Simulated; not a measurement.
# Structures of PbSe₂: which is lowest?

Plane-wave DFT with scalar-relativistic PAW potentials, cutoff 420 eV, Γ-centred meshes chosen by cell and gap, Gaussian smearing with energies taken to zero width. Every cell was relaxed (cell and atoms) in a run of its own, within the symmetry of its start. Functional: LDA.

Relaxed structures (starts from databases or built by putting these elements on another compound's sites):
A. P6_322, 12 atoms in the computed cell, a = 6.621 Å, c = 14.199 Å; sites (symmetry × multiplicity) Pb 3.. × 4, Se .2. × 6 + 3.2 × 2; start: built
B. Ama2, 12 atoms in the computed cell, a = 13.246 Å, b = 11.342 Å, c = 4.521 Å; sites (symmetry × multiplicity) Pb 1 × 8, Se ..2 × 4 + 1 × 8 + m.. × 4; start: built

Problem. Rank them by energy. Could pressure change the order?

Solution.
| structure | group | E − E(lowest) (meV/atom) | V (Å³/atom) | gap on mesh (eV) |
| --- | --- | --- | --- | --- |
| B | Ama2 | 0.0 | 28.30 | 0.79 |
| A | P6_322 | 424 | 44.92 | 0.00 |

B is lowest, 424 meV/atom under A. The lowest is also the densest of these, so pressure wouldn't bring one of the others in at first order. Other structures may lie lower than all of these, and vibrations aren't counted.

Spin-orbit coupling is left out, which matters for the bands of heavy elements. For Tl, Pb and Bi spin-orbit coupling shifts energies too.

Time and hardware: of two timed runs behind this (LDA cell relaxation; inputs of 12 atoms), the shorter took 2 min of wall time and the longer 8.1 min, on 2 threads of Intel Xeon 6975P-C (Granite Rapids) or Intel Xeon Platinum 8259CL (Skylake/Cascade Lake). The hosts were shared with other jobs. The program was a development build.
